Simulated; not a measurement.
Input and command of a plane-wave DFT calculation:

```yaml
crystal:
  lattice:
    - [-4.4386454864, 4.4386454864, 4.4386454864]
    - [4.4386454864, -4.4386454864, 4.4386454864]
    - [4.4386454864, 4.4386454864, -4.4386454864]
  atoms:
    - { symbol: Al, position: [0.2483244547, 0.2507389672, 0.5] }
    - { symbol: Al, position: [0.7507389672, 0.7483244547, 0.5] }
    - { symbol: Al, position: [0.7516755453, 0.2516755453, 0.0024145125] }
    - { symbol: Al, position: [0.2492610328, 0.7492610328, -0.0024145125] }
    - { symbol: Al, position: [0.2483244547, 0.5, 0.2507389672] }
    - { symbol: Al, position: [0.7516755453, 0.0024145125, 0.2516755453] }
    - { symbol: Al, position: [0.7507389672, 0.5, 0.7483244547] }
    - { symbol: Al, position: [0.2492610328, -0.0024145125, 0.7492610328] }
    - { symbol: Al, position: [0.4975854875, 0.7492610328, 0.7492610328] }
    - { symbol: Al, position: [0.0, 0.2507389672, 0.7483244547] }
    - { symbol: Al, position: [0.0, 0.7483244547, 0.2507389672] }
    - { symbol: Al, position: [0.5024145125, 0.2516755453, 0.2516755453] }
    - { symbol: Cu, position: [0.0, 0.5, 0.5], spin: 3.0 }
    - { symbol: Ga, position: [0.5, 0.0, 0.5] }
    - { symbol: Ga, position: [0.5, 0.5, 0.0] }
    - { symbol: Ga, position: [0.0, 0.0, 0.0] }
    - { symbol: "N", position: [0.5001091463, 0.5, 0.7447869622] }
    - { symbol: "N", position: [0.0, 0.0001091463, 0.7447869622] }
    - { symbol: "N", position: [1.0, 0.5, 0.2347160944] }
    - { symbol: "N", position: [0.4998908537, 0.9998908537, 0.2446778159] }
    - { symbol: "N", position: [0.5001091463, 0.7447869622, 0.5] }
    - { symbol: "N", position: [1.0, 0.2347160944, 0.5] }
    - { symbol: "N", position: [0.0, 0.7447869622, 0.0001091463] }
    - { symbol: "N", position: [0.4998908537, 0.2446778159, 0.9998908537] }
    - { symbol: "N", position: [0.7347160944, 0.5, 0.5] }
    - { symbol: "N", position: [0.2447869622, 1.0001091463, 0.5] }
    - { symbol: "N", position: [0.2447869622, 0.5, 1.0001091463] }
    - { symbol: "N", position: [0.7446778159, -0.0001091463, -0.0001091463] }
    - { symbol: "N", position: [0.2553221841, 0.2552130378, 0.2552130378] }
    - { symbol: "N", position: [0.7552130378, 0.7553221841, 0.2552130378] }
    - { symbol: "N", position: [0.7552130378, 0.2552130378, 0.7553221841] }
    - { symbol: "N", position: [0.2652839056, 0.7652839056, 0.7652839056] }
  host:
    lattice:
      - [4.4386454864, 0.0, 0.0]
      - [0.0, 4.4386454864, 0.0]
      - [0.0, 0.0, 4.4386454864]
    atoms:
      - { symbol: Al, position: [0.5, 0.5, 0.0] }
      - { symbol: Al, position: [0.5, 0.0, 0.5] }
      - { symbol: Al, position: [0.0, 0.5, 0.5] }
      - { symbol: Ga, position: [0.0, 0.0, 0.0] }
      - { symbol: "N", position: [0.744050173, 0.744050173, 0.255949827] }
      - { symbol: "N", position: [0.744050173, 0.255949827, 0.744050173] }
      - { symbol: "N", position: [0.255949827, 0.744050173, 0.744050173] }
      - { symbol: "N", position: [0.255949827, 0.255949827, 0.255949827] }
total_charge: -1
basis:
  ecutwfc: 420
  xc_grid: 2
kpoints:
  mp_grid: { grid: [2, 2, 2], shift: [0.5, 0.5, 0.5] }
hamiltonian:
  xc: pbe
scf:
  occupations: { method: gaussian, width: 0.01 }
output:
  forces: true
  stress: false
  eigenvalues: true
  populations: true
  charged_corrections:
    defect_position: [0.0, 0.5, 0.5]
    epsilon: [[9.1199, 0.0, 0.0], [0.0, 9.1199, 0.0], [0.0, 0.0, 9.1199]]
  write_density: true
  write_potential: true
  elf: true
  volumetric_format: npy
magnetization:
  spin_polarized: true
relax:
  adjacent_minimum: "off"
  f_tol: 0.025
  max_steps: 45
```

```bash
dft run input.yaml --threads 4 --pin off --max-ram 10240MiB --backend cpu --events-out ev --progress --plain --runs-dir out
```

Processor: Intel(R) Xeon(R) Platinum 8488C (Sapphire Rapids), 4 threads, on a host shared with other jobs.

Task: Estimate time, memory and problem size.

Result: About 22 s on 4 threads of Intel(R) Xeon(R) Platinum 8488C (Sapphire Rapids), with other jobs on the host, peak memory 1.2 GiB. It solves 121 bands at 2 k points (the mesh reduced by symmetry) with about 6819 plane waves, in 20 SCF iterations over 2 ionic steps.
